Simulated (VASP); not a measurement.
A run of VASP 6.6.1 is set up as follows.

INCAR

```
ALGO = Normal ; EDIFF = 1E-7
ENCUT = 520 ; GGA = PS
ISIF = 2 ; ISMEAR = -1
ISPIN = 2 ; LASPH = True
LCHARG = False ; LMAXMIX = 4
LORBIT = 11 ; LREAL = False
LWAVE = False ; MAGMOM = 0 4
NBANDS = 22 ; NELM = 100
PREC = Accurate ; SIGMA = 0.05
```

File KPOINTS:

```
k-points
0
Gamma
  9 9 7
```

File POSCAR:

```
MnPt
1.0
    2.8300000000      0.0000000000      0.0000000000
    0.0000000000      2.8300000000      0.0000000000
    0.0000000000      0.0000000000      3.6600000000
Pt Mn
1 1
Direct
    0.5000000000      0.5000000000      0.5000000000
    0.0000000000      0.0000000000      0.0000000000
```

Potentials or basis: VASP PAW PBE potentials, release 64 (Pt, Mn_pv).

Run with:

```bash
$ cat potpaw_PBE.64/Pt/POTCAR potpaw_PBE.64/Mn_pv/POTCAR > POTCAR
$ mpirun -np 1 vasp_std > vasp.out
```

Estimate the net moment.

4.15 μB per cell.

What does it give for the band gap on the k mesh?

None (metal or under the smearing width).

Predict the site moments.

Pt +0.30; Mn +3.70 μB.

Stress tensor (GPa, compression positive):
```
-2.81  0.00  0.00
 0.00 -2.81  0.00
 0.00  0.00 -6.69
```

Caveat: the PAW data sets were made with another functional, which shifts forces and pressure a little. The run has no spin-orbit coupling, so splittings on Pt are missing.

Run time: the PBEsol single point behind this (2 atoms in its input) took 28 s of wall time on one MPI rank of Intel Xeon 6975P-C (Granite Rapids). The host was shared with other jobs.
